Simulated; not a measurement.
Crystal: VClO.

```xyz
6
Lattice="3.3000 0.0000 0.0000 0.0000 3.7800 0.0000 0.0000 0.0000 7.9100" Properties=species:S:1:pos:R:3 pbc="T T T"
V     1.6500    0.0000    7.0019
V     0.0000    1.8900    0.9081
Cl    0.0000    0.0000    5.3163
Cl    1.6500    1.8900    2.5937
O     0.0000    0.0000    0.3623
O     1.6500    1.8900    7.5477
```

Base run:

| Property | Result |
| --- | --- |
| Program | unnamed code |
| Functional | PBEsol |
| Potentials or basis | all-electron LAPW, scalar-relativistic |
| Cutoff | 379 eV (chosen from the basis error) |
| Basis error allowed | 0.002 eV/atom |
| k mesh | 8 × 7 × 4 |
| Occupations | fermi-dirac, width 0.05 eV |
| Spin | collinear spin, ferromagnetic start |
| Starting moments | [2.0, 2.0, 0.0, 0.0, 0.0, 0.0] μB |

Its results: pressure -2.8 GPa; net moment 4.00 μB per cell; site moments V +1.71; Cl -0.01; O -0.02 μB; largest force 0.287 eV/Å.

Task: The run is repeated on the same cell with these changes: functional from PBEsol to r2SCAN. What comes out?

Result: Pressure 1.0 GPa; net moment 4.00 μB per cell; site moments V +1.72; Cl +0.01; O +0.01 μB; largest force 0.117 eV/Å.

Wall-clock times with 6 atoms in the input: PBEsol band structure, 98 s; r2SCAN band structure, 2.6 min. They ran on 4 threads of Arm Neoverse V2. The times give a sense of scale, and aren't a controlled comparison. The hosts were shared, so the times are rough. The program was a development build.
